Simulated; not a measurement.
The system is Ta2O5.

```xyz
7
Lattice="3.8414 0.0000 0.0000 0.0000 3.8627 0.0000 -1.8189 0.0000 6.5290" Properties=species:S:1:pos:R:3 pbc="T T T"
Ta    0.9667    0.0000    1.3625
Ta    1.0558    0.0000    5.1665
O     1.0112    0.0000    3.2645
O     2.8771    0.0000    0.8447
O    -0.8547    0.0000    5.6843
O     0.9311    1.9314    1.3167
O     1.0914    1.9314    5.2123
```

The cell comes from a database or a generator and needn't be the stable form of this composition.

Base run:

| Property | Result |
| --- | --- |
| Program | unnamed code |
| Functional | PBEsol |
| Potentials or basis | built-in PAW |
| Cutoff | 420 eV (not typed: the program's choice for these potentials) |
| k mesh | 7 × 7 × 4 |
| Occupations | fermi-dirac, width 0.05 eV |
| Spin | no spin polarisation |

Its results: band gap on the k mesh 2.24 eV, indirect (least direct gap 2.83 eV); pressure -1.2 GPa; largest force 0.110 eV/Å.

The run is repeated on the same cell with these changes: functional from PBEsol to PBE; k mesh from 7 × 7 × 4 to 3 × 3 × 2. What comes out?

Band gap on the k mesh 2.53 eV, indirect (least direct gap 2.86 eV); pressure 4.3 GPa; largest force 0.214 eV/Å.

Several settings changed at once, so the effect can't be laid on one alone.

Caveats: some runs use coarse meshes; spin-orbit coupling is left out, which moves the levels of the heavy elements; the k mesh misses the band edges, so the gap on the mesh is wider than the one along the path (some runs); the PAW data sets come from PBE, with cores solved anew for the run's functional, which leaves a small shift of forces and pressure (some runs); odd divisions of the mesh miss points on the zone boundary, where band edges often lie, so the gap on the mesh can be too wide (some runs).

Wall time of the runs with 7 atoms in the input: PBE single point, 0.65 s; PBEsol band structure, 6.2 s. They ran on 4 threads of Arm Neoverse V2. Launch command: `dft run input.yaml --threads 4 --pin off --max-ram 11264MiB --backend cpu --events-out ev --progress --plain --runs-dir out`. This isn't a like-for-like benchmark. The hosts were shared with other jobs. The program was a development build.
